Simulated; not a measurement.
## Epitaxial strain in YSi₂Os₂: moduli and critical thickness

These are results of DFT PBEsol, scalar-relativistic, plane waves, PAW, not measurements. Settings: 420 eV cutoff, 10×10×4 k-mesh, Gaussian smearing of 0.10 eV, no spin polarisation.

Reference structure (relaxed):

```
Y Si Os
1.0
     4.12694    0.00000    0.00000
     0.00000    4.12694    0.00000
     0.00000    0.00000    9.63787
Y Si Os
2 4 4
Direct
  0.00000 0.00000 0.00000
  0.50000 0.50000 0.50000
  0.00000 0.00000 0.37269
  0.50000 0.50000 0.12731
  0.50000 0.50000 0.87269
  0.00000 0.00000 0.62731
  0.00000 0.50000 0.25000
  0.50000 0.00000 0.25000
  0.50000 0.00000 0.75000
  0.00000 0.50000 0.75000
```

The a-b plane is strained alike in both directions, as on a substrate, while c and the atoms relax within the symmetry that the strain leaves. Stress is positive in compression; energies are free energies at the smearing used, per atom. In a metal the modulus and the response of c depend on the k mesh and the smearing, and in simple metals such as Al they can be off by tens of per cent.

Spin–orbit coupling is left out, which can shift energies with elements as heavy as these.

| strain (%) | c (Å) | σ in plane (GPa) | ΔE (meV/atom) |
| --- | --- | --- | --- |
| -4.5 | 10.1155 | 12.79 | 57.78 |
| -3.0 | 9.9504 | 8.14 | 26.12 |
| -1.5 | 9.7789 | 4.47 | 6.47 |
| +0.0 | 9.6379 | -0.12 | 0.00 |
| +1.5 | 9.5007 | -4.26 | 7.26 |
| +3.0 | 9.3608 | -7.84 | 25.65 |
| +4.5 | 9.2462 | -12.09 | 56.22 |

Question: Get the biaxial modulus twice, from the stresses and from the energies of the innermost pair.

Answer: From stress: M = −Δσ/Δε = (4.47 − (-4.26)) / 0.030 = 291 GPa. Two in-plane directions each store σε/2, so the energy density is Mε²: M = (mean ΔE)/(V ε²) = 6.86 meV / (16.415 Å³ × 0.015²) × 0.16022 GPa Å³/meV = 298 GPa. The two differ by 2 %: energies of a few meV carry noise.

Question: How well does Mε², with M from the stresses, predict the outermost points?

Answer: 60.3 meV predicted against 57.8 computed at -4.5 %; 60.3 meV predicted against 56.2 computed at +4.5 %. The departures hold terms beyond second order and the noise of the energies.

Question: How does c respond, and up to what thickness can a film with 1 % or 2 % misfit stay coherent on a thick substrate?

Answer: c answers with ε_c = −0.96 ε. In an isotropic solid that ratio is 2ν/(1 − ν), so ν = r/(2 + r) = 0.32. A film of thickness h stores Mε²h per area, 29.1 mJ/m² per nm at 1 %. The Matthews–Blakeslee balance for pure edge misfit dislocations, h = b/(8πf(1 + ν)) × (ln(h/b) + 1), with b taken as the in-plane vector a = 4.13 Å, solved by iteration, gives 4.1 nm at f = 1 % and 1.4 nm at 2 %. This is an isotropic estimate in which the moduli cancel; the real Burgers vector, glide system, anisotropy and slow kinetics can shift it by a factor of a few, mostly upward.

Cost: 7 runs of about 20 core-minutes in all, on Arm Neoverse V2 (shared hosts).